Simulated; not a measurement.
**Trial structures of SnSe**

SnSe was placed in 9 structures, taken from a database of computed structures, borrowed from other compounds or built from prototypes, and relaxed with PBEsol and then r2SCAN+rVV10 in a plane-wave code, symmetry kept. Energies are static, from a final single point; gaps are the least over its mesh and special points. Computed values for non-magnetic cells; some structures come from databases, others from prototypes and may be hypothetical.

| start | ends in | volume (Å³/atom) | energy, r2SCAN+rVV10 (meV/atom) | gap, r2SCAN+rVV10 (eV) | shaken (PBEsol) |
| --- | --- | --- | --- | --- | --- |
| database cell Pnma (8 atoms) (b) | Pnma | 27.29 | 0 | unsettled | returns (8 atoms) |
| 4H polytype | P6_3mc | 32.77 | 210 | 0.55 | falls 178 meV |
| HgF type (No. 139) | I4/mmm | 28.44 | 69 | metal | falls 52 meV |
| rocksalt | Fm-3m | 26.60 | 39 | 0.61 | returns (16 atoms) |
| database cell Pnma (8 atoms) | Pnma | 27.25 | 0 | unsettled | returns (8 atoms) |
| BeS type (No. 216) | F-43m | 37.36 | 394 | metal | falls 226 meV |
| wurtzite | P6_3mc | 33.63 | 214 | 0.83 | falls 157 meV |
| zincblende | F-43m | 37.36 | 394 | metal | falls 356 meV |
| BeO type (No. 186) | P6_3mc | 33.65 | 214 | 0.84 | falls 156 meV |

Energies count from the lowest cell; the last column tells what a randomly displaced small cell does when relaxed without symmetry, which tests only the distortions that fit it.

Of the symmetric cells the lowest is the one started from database cell Pnma (8 atoms), which ends in Pnma (No. 62), 39 meV an atom below the next (rocksalt). PBEsol's relaxations put the cell from rocksalt lowest instead. With PBEsol some shaken cells land within 15 meV an atom of the lowest symmetric one. Other structures, not tried here, could lie lower.

The start from database cell Pnma (8 atoms) (b) relaxes into the same structure as database cell Pnma (8 atoms). The start from BeO type (No. 186) relaxes into the same structure as wurtzite. The start from zincblende relaxes into the same structure as BeS type (No. 216). The cells shaken are PBEsol's, whose volumes can differ from those tabled by ten per cent. The falls are PBEsol's, in meV an atom on the shaken cell's own mesh; a cell that falls isn't a minimum, and its place in the table may change once it distorts.

The cells in order of energy (the first three):
- database cell Pnma (8 atoms): Pnma, 27.25 Å³ an atom. Around Sn lie 3 Se at 2.75–2.77 Å; around Se lie 3 Sn at 2.75–2.77 Å.
- rocksalt: Fm-3m, 26.60 Å³ an atom. Sn has 6 Se at 2.99 Å; Se has 6 Sn at 2.99 Å.
- HgF type (No. 139): I4/mmm, 28.44 Å³ an atom. Sn is surrounded by 5 Se at 2.71–2.99 Å; Se is surrounded by 5 Sn at 2.71–2.99 Å.

The lowest symmetric cell:
```xyz
8
Lattice="11.5716 0.0000 0.0000 0.0000 4.1287 0.0000 0.0000 0.0000 4.5623" Properties=species:S:1:pos:R:3 pbc="T T T"
Sn    7.1604    3.0965    1.7669
Sn   10.1969    1.0322    4.0481
Sn    4.4111    1.0322    2.7954
Sn    1.3746    3.0965    0.5142
Se    1.6976    1.0322    2.3364
Se    7.4834    1.0322    4.5071
Se    4.0882    3.0965    0.0553
Se    9.8739    3.0965    2.2259
```

No spin-orbit coupling is included; it can move band edges with weight on the heavy atoms by tenths of an eV.

Wall times: r2SCAN+rVV10 single point (9 runs, 2 to 8 atoms), 3.5 to 49 s each on 2 to 4 threads; PBEsol relaxation (18 runs, 2 to 16 atoms), 2.4 s to 19 min each on 2 to 4 threads, plus one NVIDIA H100 GPU for 3 of the runs; r2SCAN+rVV10 relaxation (9 runs, 2 to 8 atoms), 9.2 s to 2.7 min each on 2 to 4 threads. They ran on 2 to 4 threads of various AMD EPYC and Arm Neoverse processors, plus one NVIDIA H100 GPU for 3 of the runs. Launch command of the longest: `dft run input.yaml --threads 2 --pin off --max-ram 2211MiB --backend cpu --events-out ev --progress --plain --runs-dir out`. This isn't a like-for-like benchmark. The hosts were shared, and the program was a development build.
